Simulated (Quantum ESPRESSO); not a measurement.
VClO: equation of state with PBEsol

Crystal: VClO.

```
V Cl O
1.0
     3.30000    0.00000    0.00000
     0.00000    3.78000    0.00000
     0.00000    0.00000    7.91000
V Cl O
2 2 2
Direct
  0.50000 0.00000 0.88520
  0.00000 0.50000 0.11480
  0.00000 0.00000 0.67210
  0.50000 0.50000 0.32790
  0.00000 0.00000 0.04580
  0.50000 0.50000 0.95420
```

| Quantity | Value |
| --- | --- |
| Program | Quantum ESPRESSO 7.5 |
| Task | equation of state |
| Functional | PBEsol |
| Potentials or basis | GBRV 1.5 PBEsol |
| Cutoff | 612 eV |
| Density cutoff | 4898 eV |
| k mesh | 8 × 7 × 4 |
| Occupations | fermi-dirac, width 0.05 eV |
| Spin | collinear spin, ferromagnetic start |
| Starting moments | [2.0, 2.0, 0.0, 0.0, 0.0, 0.0] μB |
| Mixing beta | 0.3 |
| Most SCF iterations | 120 |
| SCF threshold | 1.2e-09 Ry |

```json
{"Equilibrium volume": "16.05 Å³/atom", "Bulk modulus at fixed shape and positions": "119 GPa", "Pressure derivative of the bulk modulus": "4.4"}
```

Energy against volume, from the lowest point:
| volume (Å³/atom) | energy (meV/atom) |
| --- | --- |
| 15.458 | 8.72 |
| 15.787 | 1.63 |
| 16.116 | 0.00 |
| 16.445 | 3.28 |
| 16.774 | 10.94 |
| 17.103 | 22.54 |
| 17.432 | 37.65 |

All runs of the series together: 21 min on 2 threads of Arm Neoverse V1, with other jobs on the host.

Caveat: the cell was scaled at fixed shape and fractional positions, which overstates the stiffness of a crystal with free parameters, most of all of layers and chains.
